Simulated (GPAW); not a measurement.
The system is HfN.

```xyz
2
Lattice="0.0000 2.2560 2.2560 2.2560 0.0000 2.2560 2.2560 2.2560 0.0000" Properties=species:S:1:pos:R:3 pbc="T T T"
Hf    0.0000    0.0000    0.0000
N     2.2560    2.2560    2.2560
```

* Program: GPAW 26.7.0
* Task: relaxation of cell and atoms
* Functional: PBEsol
* Dispersion: D3
* Potentials or basis: PAW data sets generated in the run's folder for this functional
* Cutoff: 800 eV
* Basis: pw
* k mesh: 10 × 10 × 10
* Occupations: fermi-dirac, width 0.05 eV
* Spin: no spin polarisation

At the start: pressure -6.2 GPa; volume 11.48 Å³/atom.

Problem. How do energy, volume and symmetry change on relaxing?

Solution. Over 3 steps the energy falls by 3.9 meV/atom and the volume is 11.23 Å³/atom (-2.2 %); space group Fm-3m (No. 225, to 0.05 Å).

The path:
```
step  energy change (eV)  largest force (eV/Å)  pressure (GPa)  volume (Å³)
   1              0.0000                0.0000           -6.23        22.96
   2             -0.0059                0.0000           -3.54        22.75
   3             -0.0079                0.0000            0.10        22.47
```

Final structure:
```
Hf N
1.0
     0.00000    2.23959    2.23959
     2.23959    0.00000    2.23959
     2.23959    2.23959    0.00000
Hf N
1 1
Direct
  0.00000 0.00000 0.00000
  0.50000 0.50000 0.50000
```

Caveat: the real-space grid changes only in steps as the cell moves; pairwise dispersion overbinds metals, which lowers pressure and volume.

The PBEsol+D3 cell relaxation behind this (2 atoms in its input) needed 75 s (wall time) on one thread of AMD EPYC 7R43 (Zen 3). The host was shared with other jobs.
